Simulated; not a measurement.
LaAl₂Ge₂

**What was measured.** A cell as deposited of trigonal LaAl2Ge2 (space group P-3m1), temperature not stated, from the Crystallography Open Database (2002), has a, c = 4.297, 7.013 Å and 22.43 Å³/atom.

The computed numbers are results of HSE06, scalar-relativistic (no spin polarisation) in a plane-wave PAW code at 420 eV, 6×6×4 k-mesh, Gaussian smearing of 0.05 eV. The datasets are the program's generated set soft_2.

```cif
data_structure
_symmetry_space_group_name_H-M 'P 1'
_symmetry_Int_Tables_number 1
_cell_length_a 4.3073
_cell_length_b 4.3073
_cell_length_c 7.0023
_cell_angle_alpha 90.000
_cell_angle_beta 90.000
_cell_angle_gamma 120.000
_cell_volume 112.51
loop_
_atom_site_label
_atom_site_type_symbol
_atom_site_fract_x
_atom_site_fract_y
_atom_site_fract_z
_atom_site_occupancy
La1 La 0.00000 0.00000 0.00000 1
Al1 Al 0.33333 0.66667 0.63805 1
Al2 Al 0.66667 0.33333 0.36195 1
Ge1 Ge 0.33333 0.66667 0.27115 1
Ge2 Ge 0.66667 0.33333 0.72885 1
```

The chain of runs began from a cell as deposited in COD, expanded in volume.

The cell above was scaled in volume, and shape and atoms were relaxed at each volume within its symmetry. Energies are counted from the cell above.

The volume is at zero pressure for this level.

```
V (Å³/atom)  ΔE (meV/atom)  P (GPa)
      21.60            8.6      3.2
      22.05              ?        ?
      22.50            0.0     -0.1
      22.95            2.2     -1.5
      23.40            8.1     -2.7
```

Task: Fill in the withheld row.

Result: ΔE (meV/atom): 2.0, P (GPa): 1.5.

Task: What do the points give for the equilibrium volume, the bulk modulus and its pressure derivative (third-order Birch–Murnaghan)?

Result: V0 = 22.48 Å³/atom, B0 = 74 GPa, B0′ isn't fixed: the energies give 4.7, and a fit of the pressures differs by over 0.35.

B0·V0 = 74.5 GPa × 22.48 Å³ = 10.45 eV/atom sets the scale: near the minimum ΔE ≈ ½ B0 V0 x², with x = V/V0 − 1, and a pressure of 0.7 GPa squeezes the volume by about 1 %. At the ends of the curve: x = −3.9 % predicts 8.0 meV/atom and the run gives 8.6; x = +4.1 % predicts 8.7 meV/atom and the run gives 8.1. The curve is steeper than the parabola on the compressed side and flatter on the expanded side: the bulk modulus rises with pressure.

**Against experiment.** HSE06 gives 4.307, 7.002 Å and 22.50 Å³/atom, +0.3 % in volume (+0.1 % in length) from the database's cell. Agreement this close is partly luck: the calculation is for a static lattice, the crystal has zero-point motion and thermal expansion, roughly 0.7 to 1.9 % in volume at 300 K (room temperature assumed) by Grüneisen's rule, γ·3k_BT/(B0·V0) with γ of 1 to 2.5.

Spin–orbit coupling, which matters for such heavy elements, is left out. The cell is a metal with an odd number of electrons, and spin polarisation wasn't tried. Pressures of hybrids are less tightly converged. For a metal under a hybrid functional this mesh is coarse.

Wall time of the runs with 5 atoms in the input, where recorded: HSE06 fixed-volume relaxation (4 runs), 2.6 to 3.9 min each; HSE06 single point, 8.6 min. They ran on 4 threads of Arm Neoverse V1. Launch command: `dft run input.yaml --threads 4 --pin off --max-ram 8192MiB --backend cpu --events-out ev --progress --plain --runs-dir out`. Each time covers all that its run computed. The hosts were shared with other jobs. The program was a development build.
